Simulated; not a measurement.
# MoPt (P-6m2): settings compared

The runs below take MoPt through relaxation of cell and atoms, single point, with BLYP+D4, PBE.

Everything below comes from runs of the program. Logs are shortened: lines on timing, memory, paths and dates and some standing lists are left out, and cuts for length are marked.

## Step 1: Starting point

Symmetry: P-6m2, No. 187, hexagonal system. The conventional cell has a = 2.821 Å, b = 2.821 Å, c = 4.527 Å, α = 90.00°, β = 90.00°, γ = 120.00°. Pt (site symmetry -6m2) has 6 Mo at 2.79 Å and 6 Pt at 2.82 Å as nearest neighbours. Mo (site symmetry -6m2) has 6 Pt at 2.79 Å and 6 Mo at 2.82 Å as nearest neighbours.

The cell comes from a database or a generator and needn't be the stable form of this composition.

## Step 2: Relaxation of cell and atoms, BLYP+D4

The input, input.yaml:

```yaml
crystal:
  lattice:
    - [2.8214747274, 0.0, 0.0]
    - [-1.4107373637, 2.44346879, 0.0]
    - [0.0, 0.0, 4.527088]
  atoms:
    - { symbol: Pt, position: [0.3333333333, 0.6666666667, 0.5] }
    - { symbol: Mo, position: [0.6666666667, 0.3333333333, 0.0] }
hamiltonian:
  xc: blyp
  pseudopotentials: { kind: paw }
  dispersion: d4
kpoints:
  mp_grid: { grid: [11, 11, 6] }
scf:
  occupations: { method: fermi_dirac, width: 0.05 }
output:
  forces: true
  stress: true
  eigenvalues: true
relax:
  f_tol: 0.01
  max_steps: 40
  cell: { stress_tol: 0.05 }
```

Potentials or basis: built-in PAW.

Started as:

```bash
dft run input.yaml --threads 2 --pin off --max-ram 5632MiB --backend cpu --events-out ev --progress --plain --runs-dir out
```

The program printed:

```text
Warning: RAYON_NUM_THREADS=2 ignored (pool sized by the plan → 2); use --threads N
Engine: dft, x86_64-unknown-linux-gnu
Pseudopotentials: kind: paw
Pseudopotential: Pt, paw, valence charge 18, recommended cutoff 420 eV (normal), Pt.paw
Pseudopotential: Mo, paw, valence charge 14, recommended cutoff 420 eV (normal), Mo.paw
Functional definition: BLYP
  parameter beta = 0.0042
  parameter a = 0.04918
  parameter b = 0.132
  parameter c = 0.2533
  parameter d = 0.349
  exchange = b88_x(beta = beta)
  correlation = lyp_c(a = a, b = b, c = c, d = d)
Crystal: 2 atoms, lattice volume = 31.211 Å³
Basis set: ecut = 420 eV, 615 PW (Γ), exchange–correlation on 40×40×64 points (8 copies of the dense FFT grid, shifted against one another)
Bands: 20, of which v1, the nominal top of the filled ones, is band 16 counted from 1 (15 counted from 0)
Symmetry: 12 space group operations
Space group: P-6m2 (ITA 187), of the structure as read, at distance tolerance 3.1e-5 Å
k-points: 64 of 726 (time reversal used)
Non-local potential: Pt, projectors of the file, l = 0: 3, l = 1: 2, l = 2: 2, l = 3: 1
Non-local potential: Mo, projectors of the file, l = 0: 3, l = 1: 2, l = 2: 2, l = 3: 1
PAW form: soft (Blöchl's): semilocal exchange-correlation on the pseudo side does not see the compensation charge
PAW frozen core: Pt, regenerated for the run's functional, and the local potential with it (the file was generated under x = pbe(κ = 0.804, μ = 0.2195149727645171), c = pbe(β = 0.06672455060314922))
PAW frozen core: Mo, regenerated for the run's functional, and the local potential with it (the file was generated under x = pbe(κ = 0.804, μ = 0.2195149727645171), c = pbe(β = 0.06672455060314922))
PAW one-centre angular grid: Pt, 590 points (default); XC on 64 Gauss nodes
PAW one-centre angular grid: Mo, 590 points (default); XC on 64 Gauss nodes
Initial density: superposition of atomic densities (neutral atoms: chi_scale 0, normalization atom), corrected by the library's trained network
Initial wavefunctions: pseudopotential atomic-orbital guess
Functional: x = b88, c = lyp
SCF iter   1: F=—  HF=-17521.048843 eV  |F-HF|=—  |Δ(HF+E_count)|=         —  Δρ=1.50e-2  dr2=7.60e-2  ethr=1.77e-3  ⟨swp⟩=5.1  Hψ=5284  notcnv=0
preconditioner: auto → none  [metal: Δε(μ)=0.033 eV  Ē_g=6.091 eV  σ=0.050 eV  W_gap=0.16  n_scr=8 (ndim 8)  ℏωp=26.6 eV  f_vac=0.000  D(μ)=1.06/eV (n_scr^D=2)  sad-step TF]
SCF iter   2: F=—  HF=-17521.042600 eV  |F-HF|=—  |Δ(HF+E_count)|=   6.24e-3  Δρ=9.21e-3  dr2=3.57e-2  ethr=2.38e-4  ⟨swp⟩=2.0  Hψ=2007  notcnv=0
SCF iter   3: F=—  HF=-17521.038596 eV  |F-HF|=—  |Δ(HF+E_count)|=   4.00e-3  Δρ=8.80e-4  dr2=2.67e-4  ethr=1.12e-4  ⟨swp⟩=2.6  Hψ=2058  notcnv=0
SCF iter   4: F=—  HF=-17521.038619 eV  |F-HF|=—  |Δ(HF+E_count)|=   2.34e-5  Δρ=1.57e-4  dr2=5.96e-6  ethr=8.34e-7  ⟨swp⟩=2.3  Hψ=1891  notcnv=0
SCF iter   5: F=—  HF=-17521.038621 eV  |F-HF|=—  |Δ(HF+E_count)|=   1.86e-6  Δρ=4.42e-5  dr2=5.23e-7  ethr=1.86e-8  ⟨swp⟩=2.5  Hψ=2195  notcnv=0
[... 73 lines left out ...]
iter 7 did not close the SCF: its close was put off for the readings that it lacked (scf_convergence_deferred on its scf_iter line)
SCF iter   7: F=-17521.042318 eV  HF=-17521.042318 eV  |F-HF|=7.28e-12  |Δ(HF+E_count)|=  3.64e-12  Δρ=1.96e-9  dr2=1.17e-15  ethr=1.00e-12  ⟨swp⟩=1.0  Hψ=1280  notcnv=0
SCF iter   8: F=-17521.042318 eV  HF=-17521.042318 eV  |F-HF|=1.09e-11  |Δ(HF+E_count)|=  7.28e-12  Δρ=4.57e-10  dr2=4.85e-17  ethr=1.00e-12  ⟨swp⟩=2.0  Hψ=3315  notcnv=0
SCF 6 converged in 8 iterations: F = -17521.042318 eV  dr2 = 4.85e-17
relax step   6: F+E_penalty+E_count = -17521.04231841 eV  Δ(F+E_penalty+E_count) = +1.043e-4 eV  max|allowed force component| = 4.163e-17 eV/Å  Δτ_max = 0.0000 Å  P = +0.000 GPa  Ω = 30.848 Å³  stress off target by 1.31e-3 GPa  SCF on the basis re-selected at this cell (its energy is not comparable with the rows above)  (8 SCF iters)
basis re-selected at this cell: Δ(F+E_penalty+E_count) = +1.043e-4 eV, ΔP = +0.000 GPa vs the last step (what re-selecting the basis moved, of the pressure what is left beyond the Pulay correction that the steps carried, after the strain that the cell walked since its last selection, with what the two solves' SCF thresholds leave and, on support functions, any second-order correction that the steps lacked; it is no measure of the basis error at this ecutwfc). This SCF's stress stands 1.31e-3 GPa from its target on what of the cell is left free (relax.cell.stress_tol is 5.00e-2 GPa) and its largest allowed force component is 4.16e-17 eV/Å (relax.f_tol is 1.00e-2 eV/Å): within both
SCF converged after 8 iterations
Free energy (F): -17521.042318 eV
Harris-Foulkes:  -17521.042318 eV  (|F-HF|=1.09e-11)
Internal energy: -17521.032141 eV  (E = F + TS)
E sigma→0 (E₀):  -17521.037230 eV
Entropy (-TS):   -0.010178 eV (-5.089 meV/atom)
Fermi energy:    22.807752 eV
--- Per-component energies (eV) ---
  E_band       = -177.839383
  E_kinetic    = 1081.672477
  E_local      = -2347.450945  (includes V_loc(G=0)·N_el)
  E_nonlocal   = 340.504117
  E_hartree    = 850.821004
  E_xc         = -439.390781
  E_vxc        = -523.625895  (∫ρ·V_xc dr)
  E_paw        = -12701.639228  (= ΣΔE_a)
  E_vpaw       = -430.581349  (= ΣTr[D̂ρ^β])
  E_aug_tail   = 0.000205  (compensation charges beyond the density's cutoff)
  E_ewald      = -4303.113073
  E_disp       = -2.663828  (pairwise vdW)
  E_core_change = 0.227912  (= ΣΔE_core)
  E_smearing   = -0.010178  (= −TS)
  E_closure    = -0.000000  (closes the sum)
  Σ components = -17521.042318   (vs F -17521.042318, Δ=0.00e0)
--- Forces (eV/Å), atoms counted from 1 ---
  atom   1  Pt     0.00000000     0.00000000     0.00000000
  atom   2  Mo    -0.00000000    -0.00000000     0.00000000
  max |Σ_I F_I| component: 2.78e-17 eV/Å
--- Stress (GPa, compression-positive) ---
        0.000046       0.000000       0.000000
        0.000000       0.000046       0.000000
        0.000000       0.000000       0.001307
  P = ⅓ Tr σ = 0.0005 GPa (0.005 kbar)
--- Band table (eV; the first three rows and the last of 64) ---
  k-point 0: bands = ["-76.1711", "-38.3956", "-30.4973", "-30.1411", "-30.1411", "-12.5686", "-11.8369", "-11.8369", "13.6388", "16.4661", "18.9940", "18.9940", "20.2617", "20.4107", "20.4107", "22.0538", "22.0538", "23.3320", "24.8853", "24.8853"]
  k-point 1: bands = ["-76.1711", "-38.3963", "-30.4951", "-30.1411", "-30.1411", "-12.5770", "-11.8371", "-11.8371", "13.8779", "16.5843", "18.9519", "18.9519", "20.0572", "20.3456", "20.3456", "22.2191", "22.2191", "22.4707", "24.8927", "24.8927"]
  k-point 2: bands = ["-76.1711", "-38.3977", "-30.4908", "-30.1411", "-30.1411", "-12.5936", "-11.8374", "-11.8374", "14.4356", "16.9497", "18.8846", "18.8846", "19.3580", "20.1994", "20.1994", "21.1755", "22.5980", "22.5980", "24.8508", "24.8508"]
  k-point 63: bands = ["-76.1505", "-38.2150", "-30.4500", "-30.3918", "-30.3311", "-12.6692", "-12.4668", "-12.3991", "17.4233", "17.5422", "18.1317", "18.3575", "19.0714", "20.9634", "21.6874", "22.4304", "23.0815", "24.9821", "28.6868", "30.2480"]
--- Relaxed structure (5 steps of the walk, 4 accepted, 1 SCFs on fresh bases) ---
  F+E_penalty+E_count = -17521.04231841 eV   max|allowed force component| = 4.163e-17 eV/Å   (the final SCF, on the basis selected at the relaxed cell)
  cell:  # Å, volume = 30.8477 Å³
    - [2.8065634896642027, 7.363846595175173e-33, 0.0]
    - [-1.4032817448321013, 2.430555279383104, 0.0]
    - [0.0, 0.0, 4.522122246002336]
  atoms:
    - { symbol: Pt, position: [0.3333333333333333, 0.6666666666666666, 0.49999999999999994] }
    - { symbol: Mo, position: [0.6666666666666667, 0.33333333333333326, 0.0] }
```

Wall time 24 s (2 threads of Intel Xeon at 2.50GHz (Skylake/Cascade Lake), shared host); peak memory 0.4 GiB.

Results:

- Free energy: -17521.0423 eV
- Relaxed volume: 15.42 Å³/atom
- Relaxed cell: a = 2.807 Å, b = 2.807 Å, c = 4.522 Å, α = 90.00°, β = 90.00°, γ = 120.00°
- Space group after relaxing (to 0.05 Å): P-6m2 (No. 187)
- Energy gained by relaxing: 1.8 meV/atom
- Ionic steps: 5
- Pressure after relaxing: 0.0 GPa
- Band gap on the k mesh: none (metal or under the smearing width)

Step by step:
```
step  energy change (eV)  largest force (eV/Å)  volume (Å³)
   1              0.0000                0.0000        31.21
   2             -0.0038                0.0000        30.86
   3             -0.0038                0.0000        30.85
   4             -0.0038                0.0000        30.85
   5             -0.0037                0.0000        30.85
```

Final structure:
```
Pt Mo
1.0
     2.80656    0.00000    0.00000
    -1.40328    2.43056    0.00000
     0.00000    0.00000    4.52212
Pt Mo
1 1
Direct
  0.33333 0.66667 0.50000
  0.66667 0.33333 0.00000
```

Levels at points of the mesh, in eV from the Fermi level:
```
            k point  band 12  band 13  band 14  band 15  band 16  band 17  band 18  band 19  band 20
 (0.00, 0.00, 0.00)    -3.81    -2.55    -2.40    -2.40    -0.75    -0.75     0.52     2.08     2.08
(0.00, 0.00, -0.50)    -3.95    -3.95    -2.69    -2.69    -2.07     0.01     0.01     1.98     1.98
```

Caveat: the plane-wave basis is chosen anew once the cell has moved, so the energies of steps on either side of that aren't comparable; pairwise dispersion overbinds metals, which lowers pressure and volume; the PAW data sets come from PBE, with cores solved anew for the run's functional, which leaves a small shift of forces and pressure. The run has no spin-orbit coupling, so splittings on Pt are missing.

## Step 3: Single point, PBE

input.yaml: that of step 2 with these lines changed.

```diff
@@ -9,5 +9,4 @@
 hamiltonian:
-  xc: blyp
+  xc: pbe
   pseudopotentials: { kind: paw }
-  dispersion: d4
 kpoints:
@@ -15,3 +14,3 @@
 scf:
-  occupations: { method: fermi_dirac, width: 0.05 }
+  occupations: { method: gaussian, width: 0.027 }
 output:
@@ -20,5 +19 @@
   eigenvalues: true
-relax:
-  f_tol: 0.01
-  max_steps: 40
-  cell: { stress_tol: 0.05 }
```

Potentials or basis: built-in PAW.

Started as:

```bash
dft run input.yaml --threads 2 --pin off --max-ram 5632MiB --backend cpu --events-out ev --progress --plain --runs-dir out
```

The program printed:

```text
Warning: RAYON_NUM_THREADS=2 ignored (pool sized by the plan → 2); use --threads N
Engine: dft, x86_64-unknown-linux-gnu
Pseudopotentials: kind: paw
Pseudopotential: Pt, paw, valence charge 18, recommended cutoff 420 eV (normal), Pt.paw
Pseudopotential: Mo, paw, valence charge 14, recommended cutoff 420 eV (normal), Mo.paw
Functional definition: PBE
  parameter kappa = 0.804
  parameter beta = 0.06672455060314922
  exchange = pbe_x(kappa = kappa, mu = beta*pi^2/3)
  correlation = pbe_c(beta = beta)
Crystal: 2 atoms, lattice volume = 31.211 Å³
Basis set: ecut = 420 eV, 615 PW (Γ), exchange–correlation on 40×40×64 points (8 copies of the dense FFT grid, shifted against one another)
Bands: 20, of which v1, the nominal top of the filled ones, is band 16 counted from 1 (15 counted from 0)
Symmetry: 12 space group operations
Space group: P-6m2 (ITA 187), of the structure as read, at distance tolerance 3.1e-5 Å
k-points: 64 of 726 (time reversal used)
Non-local potential: Pt, projectors of the file, l = 0: 3, l = 1: 2, l = 2: 2, l = 3: 1
Non-local potential: Mo, projectors of the file, l = 0: 3, l = 1: 2, l = 2: 2, l = 3: 1
PAW form: soft (Blöchl's): semilocal exchange-correlation on the pseudo side does not see the compensation charge
PAW one-centre angular grid: Pt, 590 points (default); XC on 64 Gauss nodes
PAW one-centre angular grid: Mo, 590 points (default); XC on 64 Gauss nodes
Initial density: superposition of atomic densities (neutral atoms: chi_scale 0, normalization atom), corrected by the library's trained network
Initial wavefunctions: pseudopotential atomic-orbital guess
Functional: x = pbe(κ = 0.804, μ = 0.2195149727645171), c = pbe(β = 0.06672455060314922)
SCF iter   1: F=—  HF=-17479.368322 eV  |F-HF|=—  |Δ(HF+E_count)|=         —  Δρ=9.68e-3  dr2=2.06e-2  ethr=1.77e-3  ⟨swp⟩=5.4  Hψ=5260  notcnv=0
preconditioner: auto → none  [insulator: Δε(μ)=0.089 eV  Ē_g=6.153 eV  σ=0.027 eV  W_gap=0.60  n_scr=8 (ndim 8)  ℏωp=26.6 eV  f_vac=0.000  D(μ)=2.39/eV (n_scr^D=22)  ε∞_Penn≈19.7]
SCF iter   2: F=—  HF=-17479.369057 eV  |F-HF|=—  |Δ(HF+E_count)|=   7.35e-4  Δρ=4.40e-3  dr2=2.87e-3  ethr=6.44e-5  ⟨swp⟩=2.2  Hψ=2202  notcnv=0  defer=11
SCF iter   3: F=—  HF=-17479.369606 eV  |F-HF|=—  |Δ(HF+E_count)|=   5.49e-4  Δρ=8.70e-4  dr2=1.18e-4  ethr=8.96e-6  ⟨swp⟩=1.1  Hψ=1296  notcnv=0  defer=11
SCF iter   4: F=—  HF=-17479.369630 eV  |F-HF|=—  |Δ(HF+E_count)|=   2.39e-5  Δρ=1.17e-4  dr2=3.73e-6  ethr=3.69e-7  ⟨swp⟩=2.4  Hψ=1856  notcnv=0  defer=11
SCF iter   5: F=—  HF=-17479.369626 eV  |F-HF|=—  |Δ(HF+E_count)|=   4.10e-6  Δρ=2.36e-5  dr2=7.84e-8  ethr=1.17e-8  ⟨swp⟩=2.3  Hψ=1807  notcnv=0  defer=11
SCF iter   6: F=-17479.369626 eV  HF=-17479.369626 eV  |F-HF|=5.70e-9  |Δ(HF+E_count)|=   1.26e-8  Δρ=5.25e-6  dr2=7.85e-9  ethr=2.45e-10  ⟨swp⟩=2.6  Hψ=4696  notcnv=0
SCF 1 converged in 6 iterations: F = -17479.369626 eV  dr2 = 7.85e-9
SCF converged after 6 iterations
Free energy (F): -17479.369626 eV
Harris-Foulkes:  -17479.369626 eV  (|F-HF|=5.70e-9)
Internal energy: -17479.368988 eV  (E = F + TS)
E sigma→0 (E₀):  -17479.369307 eV
Entropy (-TS):   -0.000639 eV (-0.319 meV/atom)
Fermi energy:    21.996986 eV
--- Per-component energies (eV) ---
  E_band       = -204.030553
  E_kinetic    = 1077.655289
  E_local      = -2364.050737  (includes V_loc(G=0)·N_el)
  E_nonlocal   = 341.071071
  E_hartree    = 852.717092
  E_xc         = -445.538722
  E_vxc        = -532.221986  (∫ρ·V_xc dr)
  E_paw        = -12654.731755  (= ΣΔE_a)
  E_vpaw       = -431.914040  (= ΣTr[D̂ρ^β])
  E_aug_tail   = 0.000243  (compensation charges beyond the density's cutoff)
  E_ewald      = -4286.491468
  E_smearing   = -0.000639  (= −TS)
  E_closure    = 0.000000  (closes the sum)
  Σ components = -17479.369626   (vs F -17479.369626, Δ=0.00e0)
--- Forces (eV/Å), atoms counted from 1 ---
  atom   1  Pt    -0.00000000     0.00000000     0.00000000
  atom   2  Mo    -0.00000000    -0.00000000     0.00000000
  max |Σ_I F_I| component: 1.85e-17 eV/Å
--- Stress (GPa, compression-positive) ---
       -2.344491      -0.000000       0.000000
        0.000000      -2.344491       0.000000
        0.000000       0.000000      -1.017705
  P = ⅓ Tr σ = -1.9022 GPa (-19.022 kbar)
--- Band table (eV; the first three rows and the last of 64) ---
  k-point 0: bands = ["-76.9804", "-39.1999", "-31.3308", "-30.9764", "-30.9764", "-13.3688", "-12.6604", "-12.6604", "12.7570", "15.6436", "18.2353", "18.2353", "19.5157", "19.6131", "19.6131", "21.2692", "21.2692", "22.2676", "24.0531", "24.0531"]
  k-point 1: bands = ["-76.9804", "-39.2005", "-31.3287", "-30.9764", "-30.9764", "-13.3768", "-12.6606", "-12.6606", "12.9997", "15.7514", "18.1919", "18.1919", "19.2930", "19.5488", "19.5488", "21.4338", "21.4338", "21.4629", "24.0641", "24.0641"]
  k-point 2: bands = ["-76.9804", "-39.2018", "-31.3246", "-30.9763", "-30.9763", "-13.3927", "-12.6609", "-12.6609", "13.5746", "16.0699", "18.1232", "18.1232", "18.5336", "19.4017", "19.4017", "20.2906", "21.8143", "21.8143", "24.0273", "24.0273"]
  k-point 63: bands = ["-76.9615", "-39.0299", "-31.2864", "-31.2120", "-31.1550", "-13.4559", "-13.2622", "-13.2063", "16.6305", "16.7401", "17.3230", "17.5441", "18.2189", "20.0907", "20.8710", "21.5761", "22.2383", "24.1529", "27.6469", "29.3953"]
```

Wall time 3.3 s (2 threads of Intel Xeon at 2.50GHz (Skylake/Cascade Lake), shared host); peak memory 0.36 GiB.

Results:

```yaml
Free_energy: -17479.3696 eV
Pressure: -1.9 GPa
Band_gap_on_the_k_mesh: none (metal or under the smearing width)
```

Levels at points of the mesh, in eV from the Fermi level:
```csv
k point,band 14,band 15,band 16,band 17,band 18,band 19
"(0.00, 0.00, 0.00)",-2.38,-2.38,-0.73,-0.73,0.27,2.06
"(0.00, 0.00, -0.50)",-2.67,-2.67,-2.09,0.04,0.04,1.97
```

## Step 4: Single point, PBE

input.yaml: that of step 3 with these lines changed.

```diff
@@ -14,3 +14,3 @@
 scf:
-  occupations: { method: gaussian, width: 0.027 }
+  occupations: { method: gaussian, width: 0.028 }
 output:
```

Started as:

```bash
dft run input.yaml --threads 2 --pin off --max-ram 5632MiB --backend cpu --events-out ev --progress --plain --runs-dir out
```

It took 3.2 s on 2 threads of Intel Xeon at 2.50GHz (Skylake/Cascade Lake), shared host; peak memory 0.36 GiB.

It converged, with:

```yaml
Free_energy: -17479.3697 eV
Pressure: -1.9 GPa
Band_gap_on_the_k_mesh: none (metal or under the smearing width)
```

Stress tensor (GPa, compression positive):
```
-2.34  0.00  0.00
 0.00 -2.34  0.00
 0.00  0.00 -1.02
```

Levels at points of the mesh, in eV from the Fermi level:
```csv
k point,band 12,band 13,band 14,band 15,band 16,band 17,band 18,band 19,band 20
"(0.00, 0.00, 0.00)",-3.76,-2.48,-2.38,-2.38,-0.73,-0.73,0.27,2.06,2.06
"(0.00, 0.00, -0.50)",-3.90,-3.90,-2.67,-2.67,-2.09,0.04,0.04,1.97,1.97
```

Spin-orbit coupling is left out, which matters for the levels of Pt.

## Step 5: Summary

| task | level | cell | smearing | gap on the mesh (eV) | pressure (GPa) |
| --- | --- | --- | --- | --- | --- |
| relaxation of cell and atoms | BLYP+D4 | relaxed | fermi-dirac 0.05 eV | none | 0.0 |
| single point | PBE | as given | gaussian 0.027 eV | none | -1.9 |
| single point | PBE | as given | gaussian 0.028 eV | none | -1.9 |

Alike in all rows: potentials or basis built-in PAW; no spin polarisation; k mesh 11 × 11 × 6; cutoff (eV) 420.

Caveats: the plane-wave basis is chosen anew once the cell has moved, so the energies of steps on either side of that aren't comparable (some runs); pairwise dispersion overbinds metals, which lowers pressure and volume (some runs); the PAW data sets come from PBE, with cores solved anew for the run's functional, which leaves a small shift of forces and pressure (some runs).

Absolute energies hang on the potentials; compare differences alone.
